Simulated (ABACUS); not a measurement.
SiF4:

```
Si F
1.0
    -2.67526    2.67036    2.71876
     2.70237   -2.65545    2.73097
     2.67801    2.65820   -2.70385
Si F
1 4
Direct
  0.01900 0.00634 0.97946
  0.32750 0.34149 0.32796
  0.64654 0.99518 0.99543
  0.99511 0.94608 0.63028
  0.01185 0.71091 0.06687
```

The cell isn't the ideal one: all atoms moved at random, sigma 0.15 Å a component, cell strained at random, sigma 0.01.

Base run:

* Program: ABACUS 3.10.1
* Functional: PBE
* Potentials or basis: PseudoDojo NC SR 0.4.1 PBE standard
* Cutoff: 1361 eV
* Density cutoff: 5442 eV
* Basis: DZP LCAO (the cutoffs set its grid)
* k mesh: 7 × 7 × 7
* Occupations: fermi-dirac, width 0.05 eV
* Spin: no spin polarisation

Its results: band gap on the k mesh 7.06 eV, indirect (least direct gap 7.28 eV); pressure 5.4 GPa; largest force 5.947 eV/Å.

The run is repeated on the same cell with these changes: basis from DZP LCAO (the cutoffs set its grid) to TZDP LCAO (the cutoffs set its grid); orbital files from Si Si_confined-atom_7au_2s2p1d.orb, F F_confined-atom_6au_2s2p1d.orb to Si Si_confined-atom_7au_3s3p2d1f.orb, F F_confined-atom_6au_3s3p2d1f.orb. What comes out?

Band gap on the k mesh 6.73 eV, indirect (least direct gap 6.97 eV); pressure 2.6 GPa; largest force 5.789 eV/Å.

Caveats: the atomic orbitals were generated for these runs and aren't a published set; an odd mesh through Γ misses points on the zone boundary, where band edges often lie; the basis of atomic orbitals isn't converged, which shifts pressures, moduli and gaps; forces of over 1 eV/Å show positions far from the minimum, so gaps and moduli don't describe the material at rest.

Timing: of two timed runs behind this (PBE single point; inputs of 5 atoms), the shorter took 9.4 s of wall time and the longer 22 s, on 4 MPI ranks of Intel Xeon 6975P-C (Granite Rapids). Launch command: `OMP_NUM_THREADS=1 mpirun -np 4 abacus > log`. The hosts were shared, so the times are rough.
